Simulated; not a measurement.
Take a crystal in which Hg has been replaced by Cd on all its sites, with the cell rescaled by a rough guess (in some cases also distorted within its space group) and nothing relaxed:

```yaml
crystal:
  lattice:
    - [4.77485, 0.00000, 0.00000]
    - [0.00000, 4.77485, 0.00000]
    - [0.00000, 0.00000, 4.77485]
  atoms:
    - { symbol: Cs, position: [0.00000, 0.00000, 0.00000] }
    - { symbol: Cd, position: [0.50000, 0.50000, 0.50000] }
    - { symbol: F, position: [0.00000, 0.50000, 0.50000] }
    - { symbol: F, position: [0.50000, 0.00000, 0.50000] }
    - { symbol: F, position: [0.50000, 0.50000, 0.00000] }
```

Computed with DFT PBEsol, scalar-relativistic, plane waves, PAW.

Plane waves to 420 eV, a k mesh through Γ of 6×6×6 on the computed 5-atom cell and Gaussian smearing (0.02 eV); no spin polarisation.

(1) Will this cell want to expand or contract, and how hard?

(2) Is it a metal on this mesh?

(3) What is its energy against the elements in their standard states?

Spin-orbit coupling is left out, which matters for the bands of heavy elements.

## Answers

(1) The pressure is -7.6 GPa (positive in compression), so the cell would contract.

(2) No: the gap is 2.79 eV, the least direct gap 3.23 eV.

(3) -2.334 eV/atom at this unrelaxed geometry, with the elements in the same functional.

Symmetry holds off the tilts and polar distortions that many cubic perovskites undergo.

Run times: 4 timed runs behind this took 1.4 to 3.4 s of wall time each, on 1 to 4 threads (processor not recorded). For example: PBEsol single point, 2.2 s on one thread. The program was a development build.
